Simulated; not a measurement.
Wanted: the native input for a run.

```yaml
Task: single point
Functional: PBEsol
Potentials_or_basis: all-electron PAW datasets made for the crystal
Cutoff: 260 eV (chosen from the basis error)
k_mesh: 6 × 6 × 6
Occupations: fermi-dirac, width 0.05 eV
Spin: no spin polarisation
```

SnAs:

```
CELL_PARAMETERS angstrom
0.00000 2.84050 2.84050
2.84050 0.00000 2.84050
2.84050 2.84050 0.00000
ATOMIC_POSITIONS crystal
Sn 0.00000 0.00000 0.00000
As 0.50000 0.50000 0.50000
```

The input as run:

input.yaml

```yaml
crystal:
  lattice:
    - [0.0, 2.8405, 2.8405]
    - [2.8405, 0.0, 2.8405]
    - [2.8405, 2.8405, 0.0]
  atoms:
    - { symbol: Sn, position: [0.0, 0.0, 0.0] }
    - { symbol: As, position: [0.5, 0.5, 0.5] }
kpoints:
  mp_grid: { grid: [6, 6, 6] }
scf:
  occupations: { method: fermi_dirac, width: 0.05 }
hamiltonian:
  xc: pbesol
  pseudopotentials: { kind: all_electron, datasets: crystal }
output:
  forces: true
  stress: true
  eigenvalues: true
```

Potentials or basis: all-electron PAW datasets made for the crystal.

The run is started by

```console
$ dft run input.yaml --threads 2 --pin off --max-ram 8192MiB --backend cpu --events-out ev --progress --plain --runs-dir out
```

Results of the run:

* Pressure: 1.1 GPa
* Band gap on the k mesh: none (metal or under the smearing width)

Caveat: the k mesh is thin for a metal, which can move the energy by tens of meV per atom.

It took 1.8 s on 2 threads of Arm Neoverse V2, on a shared host, peak memory 0.43 GiB.
